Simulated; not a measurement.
# SrC2 under pressure

Level of theory: DFT r2SCAN, scalar-relativistic, plane waves, PAW. Settings: 500 eV cutoff, 10×10×10 k-mesh, Gaussian smearing of 0.02 eV, no spin polarisation.

Starting point, cell and atoms relaxed:

```yaml
crystal:
  lattice:
    - [-2.05046, 2.05046, 3.40278]
    - [2.05046, -2.05046, 3.40278]
    - [2.05046, 2.05046, -3.40278]
  atoms:
    - { symbol: Sr, position: [0.00000, 0.00000, 0.00000] }
    - { symbol: C, position: [0.40796, 0.40796, 0.00000] }
    - { symbol: C, position: [0.59204, 0.59204, 0.00000] }
```

Cell and atoms are relaxed at each pressure within the symmetry of the start, at zero temperature, so transitions that lower the symmetry aren't seen. The k-mesh given is that at zero pressure and may differ at others. a, b and c are the lengths of the cell vectors above. Gaps are generalised Kohn–Sham gaps over the whole zone.

| P (GPa) | V (Å³/atom) | V/V0 | a (Å) | b (Å) | c (Å) |
| --- | --- | --- | --- | --- | --- |
| -1 | 19.47 | 1.021 | 4.497 | 4.497 | 4.497 |
| 0 | 19.08 | 1.000 | 4.471 | 4.471 | 4.471 |
| 1 | 18.72 | 0.981 | 4.447 | 4.447 | 4.447 |
| 4 | 17.83 | 0.935 | 4.384 | 4.384 | 4.384 |
| 12 | 16.18 | 0.848 | 4.260 | 4.260 | 4.260 |
| 25 | 14.54 | 0.762 | 4.125 | 4.125 | 4.125 |
| 50 | 12.70 | 0.666 | 3.957 | 3.957 | 3.957 |
| 90 | 10.97 | 0.575 | 3.783 | 3.783 | 3.783 |

(1) What bulk modulus and pressure derivative fit these points?

(2) What does pressure do to the gap?

Results:

(1) A third-order Birch–Murnaghan fit gives B0 = 54 GPa and B0' = 4.0.

(2) The gaps are 2.07 eV at -1 GPa, 2.00 eV at 0 GPa, 1.94 eV at 1 GPa, 1.76 eV at 4 GPa, 1.37 eV at 12 GPa, 0.87 eV at 25 GPa, 0.09 eV at 50 GPa, metal at 90 GPa. It closes between 50 and 90 GPa.

Run times: 14 of the runs behind this (inputs of 3 atoms) took 11 to 79 s of wall time each (median 38 s), on one thread of Intel Xeon Platinum 8488C (Sapphire Rapids), where recorded. Of these: r2SCAN cell relaxation, 42 s. Some hosts were shared, so the times are rough. The program was a development build.
